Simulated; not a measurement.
Does relaxation matter for the field gradients of Si3N4 with carbon replacing N?

Start: a supercell of Si3N4 (space group P6_3/m) built from an entry of the Crystallography Open Database (COD; perhaps a calculated or model structure), with all atoms left at the host's positions.

Space group P-6 (No. 174); a = 7.6044, c = 8.7189 Å, γ = 120.00°.

| site | Wyckoff | site symmetry | x | y | z |
| --- | --- | --- | --- | --- | --- |
| Si1 | 3j | m.. | 0.7685 | 0.1746 | 0.0000 |
| Si2 | 6l | 1 | 0.7685 | 0.1746 | 0.3333 |
| Si4 | 6l | 1 | 0.5939 | 0.7685 | 0.1667 |
| Si5 | 3k | m.. | 0.5939 | 0.7685 | 0.5000 |
| N19 | 3j | m.. | 0.0305 | 0.3302 | 0.0000 |
| N20 | 6l | 1 | 0.0305 | 0.3302 | 0.3333 |
| N22 | 6l | 1 | 0.7003 | 0.0305 | 0.1667 |
| N23 | 3k | m.. | 0.7003 | 0.0305 | 0.5000 |
| C | 1e | -6.. | 0.6667 | 0.3333 | 0.0000 |
| N38 | 2i | 3.. | 0.6667 | 0.3333 | 0.3333 |
| N40 | 2h | 3.. | 0.3333 | 0.6667 | 0.1667 |
| N41 | 1d | -6.. | 0.3333 | 0.6667 | 0.5000 |

One atom of each set is listed.

Method: Kohn–Sham DFT, PBE, plane waves and PAW, scalar-relativistic, 420 eV cutoff, Γ-centred 3×3×2 k-points, Fermi–Dirac smearing 0.01 eV, cell charge -1.

The largest force at the start is 1.2 eV/Å. Relaxing the ions at fixed cell moves them by 0.056 Å at most (atom 24, N) and 0.031 Å rms.

```
site  moved (Å)            first shell before                  first shell after  V_zz before (10²¹ V/m²)  η before
 Si1      0.002  1 C at 1.73 Å, 3 N at 1.74 Å  1 C at 1.73 Å, 3 N at 1.75–1.76 Å                    -4.98      0.39
 Si2      0.013            4 N at 1.73–1.74 Å                 4 N at 1.73–1.74 Å                     1.13      0.44
 Si4      0.011            4 N at 1.73–1.74 Å                 4 N at 1.72–1.74 Å                     0.90      0.38
 Si5      0.016            4 N at 1.73–1.74 Å                 4 N at 1.73–1.74 Å                     0.95      0.21
 N19      0.038                3 Si at 1.74 Å                3 Si at 1.72–1.75 Å                    -4.95      0.25
 N22      0.056                3 Si at 1.74 Å                3 Si at 1.72–1.76 Å                    -4.73      0.21
 N23      0.027                3 Si at 1.74 Å                     3 Si at 1.74 Å                    -4.85      0.03
   C      0.000                3 Si at 1.73 Å                     3 Si at 1.73 Å                    -1.20      0.00
 N38      0.042                3 Si at 1.73 Å                     3 Si at 1.73 Å                    -5.50      0.00
 N40      0.007                3 Si at 1.73 Å                     3 Si at 1.73 Å                    -4.81      0.00
```

Task: How do the gradients change?

Result: 

```csv
site,V_zz after,η after,change of V_zz
Si1,-5.27,0.34,-0.29
Si2,1.27,0.94,+0.14
Si4,1.02,0.44,+0.12
Si5,0.86,0.19,-0.09
N19,-4.91,0.20,+0.04
N22,-4.70,0.16,+0.03
N23,-4.86,0.04,-0.01
C,-1.26,0.00,-0.06
N38,-5.34,0.00,+0.16
N40,-4.93,0.00,-0.12
```

The largest change of V_zz is on Si1, from -4.98 to -5.27. The whole tensor moves most on Si2, by 0.52 along its most changed direction. In per cent, |V_zz| changes by -10 to +13 on Si, -3 to +2 on N, +5 on C (all sites that start above 0.5). Where |V_zz| stays above 0.1, η moves most on Si2, from 0.44 to 0.94. The table leaves out 2 of the 12 sites, with |V_zz| up to 4.96; their tensors move by 0.13 at most along any direction. The statements above cover all sites. The host's own positions weren't relaxed first, so part of the change far from the defect can be the host's relaxation.

The defect repeats with the cell of 42 atoms, so it feels its images: sites between two images don't show the values beside a lone defect, and zeros or small values of η there can come from the images' arrangement. N and Si carry a gradient in the pure host already, so the values there aren't the defect's effect alone. A uniform background compensates the cell's charge. The cell keeps the host's lattice, where the PBE pressure is 6 GPa (in a charged cell this depends on the convention for the mean potential).
Before: The neighbours have not yet relaxed around the defect (largest force 1.2 eV/Å), so a real crystal will differ.
After: The relaxation keeps the site symmetry -6 of the start, so the impurity can't leave its site; a start off the site could end lower.

Timing: of two timed runs behind this (inputs of 42 atoms), the shorter took 31 s of wall time and the longer 73 s, on one thread of Intel Xeon 6975P-C (Granite Rapids). Launch command: `dft run input.yaml --threads 1 --pin off --max-ram 3072MiB --backend cpu --events-out ev --progress --plain --runs-dir out`. The machines were shared, so the times are rough. The program was a development build.
